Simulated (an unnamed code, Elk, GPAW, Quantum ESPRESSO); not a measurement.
**CuPd: 4 runs at one level of theory**

```xyz
2
Lattice="2.9880 0.0000 0.0000 0.0000 2.9880 0.0000 0.0000 0.0000 2.9880" Properties=species:S:1:pos:R:3 pbc="T T T"
Pd    1.4940    1.4940    1.4940
Cu    0.0000    0.0000    0.0000
```

Alike in all runs: task equation of state; functional PBEsol; k mesh 9 × 9 × 9; occupations fermi-dirac, width 0.05 eV; no spin polarisation; no spin-orbit coupling.

```tsv
program and potentials	plane-wave cutoff (eV)	notes	equilibrium volume (Å³/atom)	bulk modulus (GPa)
unnamed code, all-electron LAPW, scalar-relativistic	-	-	12.99	185.2
Elk, all-electron APW+lo, large basis	-	-	12.99	185.2
GPAW, PAW data sets generated for this functional	600	this data set often lies off other programs	13.09	181.7
Quantum ESPRESSO, GBRV 1.5 PBEsol	762	-	13.04	185.4
```

The equilibrium volume spans 12.99 (Elk, all-electron APW+lo, large basis) to 13.09 Å³/atom (GPAW, PAW data sets generated for this functional), with all-electron results at 12.99. The bulk modulus spans 181.7 (GPAW, PAW data sets generated for this functional) to 185.4 GPa (Quantum ESPRESSO, GBRV 1.5 PBEsol), with all-electron results at 185.2. For a metal such a mesh isn't converged, which the comparison doesn't need.

Differences between rows come from potentials, basis sets and numerical settings, since the functional is the same but for its coding. Runs on potential files found faulty are left out.

Wall time with 2 atoms in the input: PBEsol equation of state in the unnamed code, 2.8 min on one thread, on Arm Neoverse. Time covers all that its run computed. The hosts were shared, so times are rough. The unnamed code was a development build. Quantum ESPRESSO was version 7.5.
